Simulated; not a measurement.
Runs of the program on BN. Symmetry: P6_3/mmc, No. 194, hexagonal system. Conventional cell: a = 2.498 Å, b = 2.498 Å, c = 6.636 Å, α = 90.00°, β = 90.00°, γ = 120.00°. Around N (site symmetry -6m2) lie 3 B at 1.44 Å. B (site symmetry -6m2) has 3 N at 1.44 Å as nearest neighbours.

| level | potentials or basis | cutoff (eV) | basis error allowed | gap on the mesh (eV) | pressure (GPa) |
| --- | --- | --- | --- | --- | --- |
| PBEsol | all-electron LAPW, scalar-relativistic | 480 | 0.002 eV/atom | 4.18 | 2.1 |
| PBEsol | all-electron PAW datasets made for the crystal | 580 | - | 4.18 | 2.1 |
| r2SCAN | all-electron LAPW, scalar-relativistic | 480 | 0.002 eV/atom | 4.84 | 1.1 |
| LDA | all-electron LAPW, scalar-relativistic | 483 | 0.002 eV/atom | (b) | (a) |
| PBEsol | all-electron LAPW, non-relativistic | 480 | 0.002 eV/atom | 4.19 | 2.3 |

Alike in all rows: task band structure; no spin polarisation; cell as given; k mesh 12 × 12 × 4; smearing fermi-dirac 0.05 eV.

Q: Estimate the missing entries.

A: (a) -2.8; (b) 4.09.

Caveats: this functional lacks dispersion, which binds the layers, so the pressure and a relaxed spacing across them are unreliable (some runs).

The runs don't all hold the same shells in valence.

Runs at the PBE level aren't shown here.

Wall times with 4 atoms in the input: PBEsol band structure (3 runs), 7.9 to 13 s each; LDA band structure, 13 s; r2SCAN band structure, 14 s. They ran on 2 threads of Arm Neoverse V1 or Arm Neoverse V2. The times give a sense of scale, and aren't a controlled comparison. The hosts were shared with other jobs. The program was a development build.
